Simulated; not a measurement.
PIr2: the effect of dispersion

The system is PIr2.

```
Ir P
1.0
     0.00000    2.76750    2.76750
     2.76750    0.00000    2.76750
     2.76750    2.76750    0.00000
Ir P
2 1
Direct
  0.75000 0.75000 0.75000
  0.25000 0.25000 0.25000
  0.00000 0.00000 0.00000
```

Alike in all runs:

| Property | Result |
| --- | --- |
| Program | unnamed code |
| Task | relaxation of cell and atoms |
| Functional | PBE |
| Potentials or basis | built-in PAW |
| Cutoff | 420 eV (not typed: the program's choice for these potentials) |
| k mesh | 8 × 8 × 8 |
| Occupations | fermi-dirac, width 0.05 eV |
| Spin | no spin polarisation |

Each run relaxes the cell or the atoms first.

```tsv
dispersion	relaxed volume (Å³/atom)	relaxed volume (Å³/atom)
none	?	?
D3(BJ)	14.15	14.15
D3(BJ)-ATM	14.23	14.23
D4	14.13	14.13
```

**Question.** What does the run with dispersion none give?

**Answer.** Relaxed volume 14.53 Å³/atom; relaxed volume 14.53 Å³/atom.

Caveats: the plane-wave basis is chosen anew once the cell has moved, so the energies of steps on either side of that aren't comparable; pairwise dispersion overbinds metals, which lowers pressure and volume (some runs).

Cost: 4 timed runs behind this (inputs of 3 atoms) needed 2.6 to 5.2 s of wall time each, on 2 threads of Arm Neoverse V2. For example: PBE+D4 cell relaxation, 2.6 s; PBE+D3(BJ) cell relaxation, 3.9 s; PBE cell relaxation, 5.2 s. The times give a sense of scale, and aren't a controlled comparison. The hosts were shared with other jobs. The program was a development build.
